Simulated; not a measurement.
## CaSe: the effect of functional

Crystal: CaSe.

```xyz
2
Lattice="0.0000 2.9949 2.9949 2.9949 0.0000 2.9949 2.9949 2.9949 0.0000" Properties=species:S:1:pos:R:3 pbc="T T T"
Se    2.9949    2.9949    2.9949
Ca    0.0000    0.0000    0.0000
```

The cell isn't the ideal one: volume scaled by 1.04.

Alike in all runs:

```yaml
Program: an electronic-structure code
Task: single point
Potentials_or_basis: all-electron LAPW, scalar-relativistic
Cutoff: 165 eV (chosen from the basis error)
Basis_error_allowed: 0.001 eV/atom
k_mesh: 8 × 8 × 8
Occupations: fermi-dirac, width 0.05 eV
Spin: no spin polarisation
```

```tsv
functional	gap on the mesh (eV)	pressure (GPa)
LDA	1.96	-4.7
PBEsol	?	?
r2SCAN	2.58	-1.4
```

Task: What does the run with functional PBEsol give?

Result: gap on the mesh 2.03 eV; pressure -2.8 GPa.

A k mesh can miss the band edges.

Wall times with 2 atoms in the input: LDA single point, 5.2 s; PBEsol single point, 5.7 s; r2SCAN single point, 7.6 s. They ran on one thread of Arm Neoverse V1. Each time covers all that its run computed. The hosts were shared, so the times are rough. The program was a development build.
